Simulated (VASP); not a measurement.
# CaH2O2 (Portlandite) (P-3m1) in VASP: density of states with PBE+D3(BJ)

Aim: the density of states of CaH2O2 (Portlandite) with PBE+D3(BJ).

All numbers are computed with VASP 6.6.1; they aren't measurements. Logs are shortened: lines on timing, memory, paths and dates and some standing lists are left out, and cuts for length are marked.

**1. The crystal as given**

The structure is trigonal, space group P-3m1 (No. 164). Conventional cell: a = 3.586 Å, b = 3.586 Å, c = 4.778 Å, α = 90.00°, β = 90.00°, γ = 120.00°. Ca (site symmetry -3m) is surrounded by 6 O at 2.37 Å. H (site symmetry 3m) has 1 O at 0.97 Å as nearest neighbours. O (site symmetry 3m) has 1 H at 0.97 Å as nearest neighbours.

**2. Density of states, PBE+D3(BJ)**

The input, POSCAR:

```
CaH2O2
1.0
    3.5861405520      0.0000000000      0.0000000000
   -1.7930702760      3.1056888196      0.0000000000
    0.0000000000      0.0000000000      4.7782222287
Ca H O
1 2 2
Direct
    0.0000000000      0.0000000000      0.0000000000
    0.3333333333      0.6666666667      0.5572948015
    0.6666666667      0.3333333333      0.4427051985
    0.3333333333      0.6666666667      0.7604656085
    0.6666666667      0.3333333333      0.2395343915
```

The input, INCAR.step1:

```
  PREC = Accurate
  ENCUT = 520
  EDIFF = 1E-6
  ISMEAR = 0
  SIGMA = 0.02
  LREAL = F
  LASPH = T
  NELM = 100
  ALGO = Fast
  ISIF = 2
  LWAVE = F
  LCHARG = T
  GGA = PE
  IVDW = 12
  NBANDS = 20
```

The input, KPOINTS.step1:

```
Automatic mesh
0
Gamma
  9 9 6
```

The input, INCAR.step2:

```
  PREC = Accurate
  ENCUT = 520
  EDIFF = 1E-6
  ISMEAR = -5
  SIGMA = 0.02
  LREAL = F
  LASPH = T
  NELM = 100
  ALGO = Fast
  ISIF = 2
  LWAVE = F
  LCHARG = F
  GGA = PE
  IVDW = 12
  LORBIT = 10
  NBANDS = 20
  NEDOS = 2001
  ICHARG = 11
```

The input, KPOINTS.step2:

```
Automatic mesh
0
Gamma
  14 14 9
```

Potentials or basis: VASP PAW PBE potentials, release 64 (Ca_sv, H, O).

On the command line:

```console
$ cat potpaw_PBE.64/Ca_sv/POTCAR potpaw_PBE.64/H/POTCAR potpaw_PBE.64/O/POTCAR > POTCAR
$ cp INCAR.step1 INCAR
$ cp KPOINTS.step1 KPOINTS
$ mpirun -np 1 vasp_std > vasp.out
$ cp INCAR.step2 INCAR
$ cp KPOINTS.step2 KPOINTS
$ mpirun -np 1 vasp_std > vasp.out
```

OUTCAR:

```text
PREC = Accurate
   ENCUT = 520
   EDIFF = 1E-6
   ISMEAR = -5
   LREAL = F
   LASPH = T
   NELM = 100
   ISIF = 2
   GGA = PE
   IVDW = 12
   LORBIT = 10
   ICHARG = 11
 IVDW          = 12

 ion  position               nearest neighbor table
   1  0.000  0.000  0.000-   4 2.37   5 2.37   5 2.37   4 2.37   5 2.37   4 2.37
   2  0.333  0.667  0.557-   4 0.97
   3  0.667  0.333  0.443-   5 0.97
   4  0.333  0.667  0.760-   2 0.97   1 2.37   1 2.37   1 2.37
   5  0.667  0.333  0.240-   3 0.97   1 2.37   1 2.37   1 2.37

  LATTYP: Found a hexagonal cell.
 ALAT       =     3.5861405520
 C/A-ratio  =     1.3324135402

  Lattice vectors:

 A1 = (   3.5861405520,   0.0000000000,   0.0000000000)
 A2 = (  -1.7930702760,   3.1056888196,   0.0000000000)
 A3 = (   0.0000000000,   0.0000000000,   4.7782222287)

Analysis of symmetry for initial positions (statically):
=====================================================================
 Subroutine PRICEL returns:
 Original cell was already a primitive cell.

 Routine SETGRP: Setting up the symmetry group for a
 hexagonal supercell.

 Subroutine GETGRP returns: Found 12 space group operations
 (whereof 12 operations were pure point group operations)
 out of a pool of 24 trial point group operations.

The static configuration has the point symmetry D_3d.

Analysis of symmetry for dynamics (positions and initial velocities):
=====================================================================
 Subroutine PRICEL returns:
 Original cell was already a primitive cell.

 Routine SETGRP: Setting up the symmetry group for a
 hexagonal supercell.

 Subroutine GETGRP returns: Found 12 space group operations
 (whereof 12 operations were pure point group operations)
 out of a pool of 24 trial point group operations.

The dynamic configuration has the point symmetry D_3d.

 Subroutine INISYM returns: Found 12 space group operations
 (whereof 12 operations are pure point group operations),
 and found     1 'primitive' translations

----------------------------------------------------------------------------------------

                                     Primitive cell

  volume of cell :      53.2171

  direct lattice vectors                    reciprocal lattice vectors
     3.586140552  0.000000000  0.000000000     0.278851313  0.160994880  0.000000000
    -1.793070276  3.105688820  0.000000000     0.000000000  0.321989761  0.000000000
     0.000000000  0.000000000  4.778222229     0.000000000  0.000000000  0.209282857

  length of vectors
     3.586140552  3.586140552  4.778222229     0.321989761  0.321989761  0.209282857

  position of ions in fractional coordinates (direct lattice)
     0.000000000  0.000000000  0.000000000
     0.333333333  0.666666667  0.557294801
     0.666666667  0.333333333  0.442705199
     0.333333333  0.666666667  0.760465608
     0.666666667  0.333333333  0.239534392

  ion indices of the primitive-cell ions
   primitive index   ion index
                 1           1
                 2           2
                 3           3
                 4           4
                 5           5

----------------------------------------------------------------------------------------

 KPOINTS: Automatic mesh

Automatic generation of k-mesh.
 Grid dimensions read from file:
 generate k-points for:   14   14    9

 Generating k-lattice:

  Cartesian coordinates                     Fractional coordinates (reciprocal lattice)
     0.019917951  0.011499634  0.000000000     0.071428571 -0.000000000  0.000000000
     0.000000000  0.022999269  0.000000000     0.000000000  0.071428571  0.000000000
     0.000000000  0.000000000  0.023253651     0.000000000  0.000000000  0.111111111

  Length of vectors
     0.022999269  0.022999269  0.023253651

  Shift w.r.t. Gamma in fractional coordinates (k-lattice)
     0.000000000  0.000000000  0.000000000

 TETIRR: Found   2581 inequivalent tetrahedra from    10584

 Subroutine IBZKPT returns following result:
 ===========================================

 Found    184 irreducible k-points:

 Following reciprocal coordinates:
            Coordinates               Weight
  0.000000  0.000000  0.000000      1.000000
  0.071429 -0.000000  0.000000      6.000000
  0.142857  0.000000  0.000000      6.000000
  0.214286  0.000000  0.000000      6.000000
  0.285714  0.000000  0.000000      6.000000
  0.357143  0.000000  0.000000      6.000000
[... 16 lines left out ...]
  0.285714  0.285714  0.000000      6.000000
  0.357143  0.285714  0.000000      6.000000
 [... further k-points ...]
   k-points           NKPTS =    184   k-points in BZ     NKDIM =    184   number of bands    NBANDS=     20
   number of dos      NEDOS =   2001   number of ions     NIONS =      5
   total plane-waves  NPLWV =  28224
   dimension x,y,z NGX =    28 NGY =   28 NGZ =   36
   dimension x,y,z NGXF=    56 NGYF=   56 NGZF=   72
   ions per type =               1   2   2
   NGX,Y,Z   is equivalent  to a cutoff of  12.98, 12.98, 12.53 a.u.
   NGXF,Y,Z  is equivalent  to a cutoff of  25.96, 25.96, 25.05 a.u.
 SYSTEM =  unknown system
   PREC   = accura    normal or accurate (medium, high low for compatibility)
   ISTART =      0    job   : 0-new  1-cont  2-samecut
   ICHARG =     11    charge: 1-file 2-atom 10-const
   ISPIN  =      1    spin polarized calculation?
   LNONCOLLINEAR =      F non collinear calculations
   LSORBIT =      F    spin-orbit coupling
   LASPH  =      T    aspherical Exc in radial PAW
   ENCUT  =  520.0 eV  38.22 Ry    6.18 a.u.   6.67  6.67  8.88*2*pi/ulx,y,z
   NELM   =    100;   NELMIN=  2; NELMDL=  0     # of ELM steps
   EDIFF  = 0.1E-05   stopping-criterion for ELM
   LREAL  =      F    real-space projection
   EDIFFG = 0.1E-04   stopping-criterion for IOM
   NSW    =      0    number of steps for IOM
   IBRION =     -1    ionic relax: 0-MD 1-quasi-New 2-CG
   NFREE  =      0    steps in history (QN), initial steepest desc. (CG)
   ISIF   =      2    stress and relaxation
   ISYM   =      2    0-nonsym 1-usesym 2-fastsym
   POTIM  = 0.5000    time-step for ionic-motion
   TEBEG  =    0.0;   TEEND  =   0.0 temperature during run
   PSTRESS=    0.0 pullay stress
   NELECT =      24.0000    total number of electrons
   NUPDOWN=      -1.0000    fix difference up-down
   EMIN   =  10.00;   EMAX   =-10.00  energy-range for DOS
   EFERMI =   0.00;   METHOD = LEGACY
   ISMEAR =    -5;   SIGMA  =   0.02  broadening in eV -4-tet -1-fermi 0-gaus
   EFERMI_NEDOS =   21; number of points for ismear=-14 and -15
   IALGO  =     68    algorithm
   IMIX   =      4    mixing-type and parameters
     AMIX     =   0.40;   BMIX     =  1.00
     AMIX_MAG =   1.60;   BMIX_MAG =  1.00
  volume/ion in A,a.u.               =      10.64        71.83
  Fermi-wavevector in a.u.,A,eV,Ry     =   1.255436  2.372431 21.444422  1.576121
  Thomas-Fermi vector in A             =   2.389193
   LORBIT       =     10    0 simple, 1 ext, 2 COOP (PROOUT), +10 PAW based schemes
   GGA     = PE    functional components
   LHFCALC =     F    Hartree Fock is set to
   AEXX    =    0.0000 exact exchange contribution
   IVDW    =    12    specifies the selected vdW correction
   LEPSILON=     F    determine dielectric tensor
   LRPA    =     F    only Hartree local field effects (RPA)
 non-spin polarized calculation
 RMM-DIIS sequential band-by-band and
 Fermi weights with tetrahedron method with Bloechl corrections
  energy-cutoff  :      520.00
  volume of cell :       53.22
 maximum number of plane-waves:      1464
 NGX is ok and might be reduce to    28

 number of electron      23.9999999 magnetization

 Free energy of the ion-electron system (eV)
  ---------------------------------------------------
  ext. energy  EPLUGINS =         0.00000000
  ---------------------------------------------------
  free energy    TOTEN  =       -28.04513665 eV

  energy without entropy =      -28.04513665  energy(sigma->0) =      -28.04513665

 E-fermi :  -0.1236     XC(G=0):  -9.1361

 val. band max:       -0.1479070066   @ k =   0.0000   0.0000   0.0000
 cond. band min:       4.1545563419   @ k =   0.0000   0.0000   0.0000
 fundamental gap:      4.3024633484
 Fermi energy:        -0.1236125891

 k-point     1 :       0.0000    0.0000    0.0000
  band No.  band energies     occupation
      1     -37.2623      2.00000
      2     -18.7964      2.00000
      3     -18.1663      2.00000
      4     -18.1663      2.00000
      5     -17.5756      2.00000
      6     -16.3209      2.00000
[... 12 lines left out ...]
     19       9.5413      0.00000
     20      13.1650      0.00000

 k-point     2 :       0.0714   -0.0000    0.0000
  band No.  band energies     occupation
      1     -37.2604      2.00000
      2     -18.7807      2.00000
      3     -18.2656      2.00000
      4     -18.1704      2.00000
      5     -17.4743      2.00000
      6     -16.3461      2.00000
[... 12 lines left out ...]
     19       9.6196      0.00000
     20      13.1782      0.00000

 k-point     3 :       0.1429    0.0000    0.0000
  band No.  band energies     occupation
      1     -37.2549      2.00000
      2     -18.7376      2.00000
      3     -18.4564      2.00000
      4     -18.1817      2.00000
      5     -17.2767      2.00000
      6     -16.4162      2.00000
[... 12 lines left out ...]
     19       9.9273      0.00000
     20      13.2346      0.00000

 k-point     4 :       0.2143    0.0000    0.0000
  band No.  band energies     occupation
      1     -37.2470      2.00000
      2     -18.7196      2.00000
      3     -18.6002      2.00000
      4     -18.1981      2.00000
      5     -17.0824      2.00000
      6     -16.5118      2.00000
[... 12 lines left out ...]
     19      10.4222      0.00000
     20      13.1288      0.00000

 k-point     5 :       0.2857    0.0000    0.0000
  band No.  band energies     occupation
      1     -37.2381      2.00000
      2     -18.8596      2.00000
      3     -18.5417      2.00000
      4     -18.2161      2.00000
      5     -16.9571      2.00000
      6     -16.5835      2.00000
[... 12 lines left out ...]
     19      10.7665      0.00000
     20      12.7457      0.00000
[... 353 lines left out ...]
      6     -16.6347      2.00000
[... 12 lines left out ...]
     19      10.7721      0.00000
     20      12.2589      0.00000

 k-point    22 :       0.3571    0.2143    0.0000
  band No.  band energies     occupation
      1     -37.2197      2.00000
      2     -18.9555      2.00000
      3     -18.5573      2.00000
      4     -18.3282      2.00000
      5     -16.8183      2.00000
      6     -16.5835      2.00000
[... 12 lines left out ...]
     19      10.8319      0.00000
     20      12.1605      0.00000

 k-point    23 :       0.2857    0.2857    0.0000
  band No.  band energies     occupation
      1     -37.2192      2.00000
      2     -18.8963      2.00000
      3     -18.6415      2.00000
      4     -18.3262      2.00000
      5     -16.7399      2.00000
      6     -16.6401      2.00000
[... 12 lines left out ...]
     19      10.7813      0.00000
     20      12.0996      0.00000

 k-point    24 :       0.3571    0.2857    0.0000
  band No.  band energies     occupation
      1     -37.2180      2.00000
      2     -18.8572      2.00000
      3     -18.7020      2.00000
      4     -18.3239      2.00000
      5     -16.7268      2.00000
      6     -16.6392      2.00000
[... 12 lines left out ...]
     19      10.7895      0.00000
     20      12.0475      0.00000

 [... further k-points ...]

------------------------ aborting loop because EDIFF is reached ----------------------------------------

 Edisp (eV)   -0.60502

 E8    (eV) :    -0.2253

  FORCE on cell =-STRESS in cart. coord.  units (eV):
  Direction    XX          YY          ZZ          XY          YZ          ZX
  --------------------------------------------------------------------------------------
  -------------------------------------------------------------------------------------
  Total       0.05863     0.05863     0.25165     0.00000     0.00000     0.00000
  in kB       1.76502     1.76502     7.57637     0.00000     0.00000     0.00000
  external pressure =        3.70 kB  Pullay stress =        0.00 kB

 VOLUME and BASIS-vectors are now :
 -----------------------------------------------------------------------------
  energy-cutoff  :      520.00
  volume of cell :       53.22
      direct lattice vectors                 reciprocal lattice vectors
     3.586140552  0.000000000  0.000000000     0.278851313  0.160994880  0.000000000
    -1.793070276  3.105688820  0.000000000     0.000000000  0.321989761  0.000000000
     0.000000000  0.000000000  4.778222229     0.000000000  0.000000000  0.209282857

 POSITION                                       TOTAL-FORCE (eV/Angst)
 -----------------------------------------------------------------------------------
      0.00000      0.00000      0.00000        -0.000000      0.000000      0.000000
     -0.00000      2.07046      2.66288        -0.000000      0.000000     -0.125069
      1.79307      1.03523      2.11534        -0.000000     -0.000000      0.125069
     -0.00000      2.07046      3.63367         0.000000     -0.000000      0.071371
      1.79307      1.03523      1.14455         0.000000      0.000000     -0.071371
 -----------------------------------------------------------------------------------
    total drift:                               -0.000000      0.000000     -0.000000

  FREE ENERGIE OF THE ION-ELECTRON SYSTEM (eV)
  ---------------------------------------------------
  free  energy   TOTEN  =       -28.6501547034 eV

  energy  without entropy=      -28.6501547034  energy(sigma->0) =      -28.65015470

 total charge

# of ion       s       p       d       tot
------------------------------------------
    1        2.034   5.879   0.252   8.165
    2        0.623   0.127   0.000   0.750
    3        0.623   0.127   0.000   0.750
    4        1.553   3.573   0.000   5.127
    5        1.553   3.573   0.000   5.127
--------------------------------------------------
tot          6.386  13.281   0.252  19.920
```

Wall time 2.6 min (1 thread of Intel Xeon 6975P-C (Granite Rapids), shared host); peak memory 0.32 GiB.

What came out:

| Property | Result |
| --- | --- |
| Valence electrons inside the program's atomic spheres | Ca 8.16; H 0.75; O 5.13 |
| Dispersion energy per atom | -0.121 eV |

States per cell in windows of 1 eV (zero at the valence-band top; states under -8 eV left out):
| from (eV) | total | O4_p | O5_p | Ca1_d | H2_s | H3_s | O4_s |
| --- | --- | --- | --- | --- | --- | --- | --- |
| -8.0 | 0.00 | 0.00 | 0.00 | 0.00 | 0.00 | 0.00 | 0.00 |
| -7.0 | 0.00 | 0.00 | 0.00 | 0.00 | 0.00 | 0.00 | 0.00 |
| -6.0 | 0.33 | 0.08 | 0.08 | 0.00 | 0.03 | 0.03 | 0.01 |
| -5.0 | 3.36 | 0.85 | 0.85 | 0.04 | 0.30 | 0.30 | 0.09 |
| -4.0 | 0.32 | 0.09 | 0.09 | 0.00 | 0.03 | 0.03 | 0.01 |
| -3.0 | 0.00 | 0.00 | 0.00 | 0.00 | 0.00 | 0.00 | 0.00 |
| -2.0 | 3.64 | 1.08 | 1.08 | 0.11 | 0.01 | 0.01 | 0.00 |
| -1.0 | 4.29 | 1.40 | 1.40 | 0.07 | 0.00 | 0.00 | 0.00 |
| 0.0 | 0.00 | 0.00 | 0.00 | 0.00 | 0.00 | 0.00 | 0.00 |
| 1.0 | 0.00 | 0.00 | 0.00 | 0.00 | 0.00 | 0.00 | 0.00 |
| 2.0 | 0.00 | 0.00 | 0.00 | 0.00 | 0.00 | 0.00 | 0.00 |
| 3.0 | 0.00 | 0.00 | 0.00 | 0.00 | 0.00 | 0.00 | 0.00 |
| 4.0 | 0.06 | 0.00 | 0.00 | 0.00 | 0.00 | 0.00 | 0.00 |
| 5.0 | 0.37 | 0.03 | 0.03 | 0.02 | 0.00 | 0.00 | 0.01 |
| 6.0 | 1.90 | 0.09 | 0.09 | 0.66 | 0.01 | 0.01 | 0.02 |
| 7.0 | 3.39 | 0.13 | 0.13 | 1.50 | 0.03 | 0.03 | 0.04 |
